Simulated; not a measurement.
Input of a run:

input.yaml

```yaml
crystal:
  lattice:
    - [1.5824430615, 0.9136239275, 4.3286344515]
    - [-1.5824430615, 0.9136239275, 4.3286344515]
    - [0.0, -1.8272478551, 4.3286344515]
  atoms:
    - { symbol: Pt, position: [0.0, 0.0, 0.0] }
    - { symbol: In, position: [0.5, 0.5, 0.5] }
kpoints:
  mp_grid: { grid: [7, 7, 7] }
scf:
  occupations: { method: fermi_dirac, width: 0.05 }
hamiltonian:
  xc: pbe
  pseudopotentials: { kind: all_electron, lapw: { basis_error: 0.001 } }
magnetization:
  noncollinear: true
  spin_orbit: true
output:
  forces: true
  stress: true
relax:
  f_tol: 0.01
  max_steps: 60
  cell: {}
```

Potentials or basis: all-electron LAPW, relativistic spinors.

The run is started by

```console
$ dft run input.yaml --threads 1 --pin off --max-ram 3072MiB --backend cpu --events-out ev --progress --plain --runs-dir out
```

(1) What does it give for the space group after relaxing (to 0.05 Å)?

(2) Estimate the relaxed volume.

(3) What does it give for the relaxed cell?

## Answers

(1) R-3m (No. 166).

(2) 18.72 Å³/atom.

(3) a = 4.697 Å, b = 4.697 Å, c = 4.697 Å, α = 39.32°, β = 39.32°, γ = 39.32°.

Time and hardware: the PBE cell relaxation with spin-orbit coupling behind this (2 atoms in its input) took 1.9 min (wall time) on one thread of AMD EPYC 9R45 (Zen 5), with a peak memory of 0.75 GiB. The host was shared with other jobs. The program was a development build.
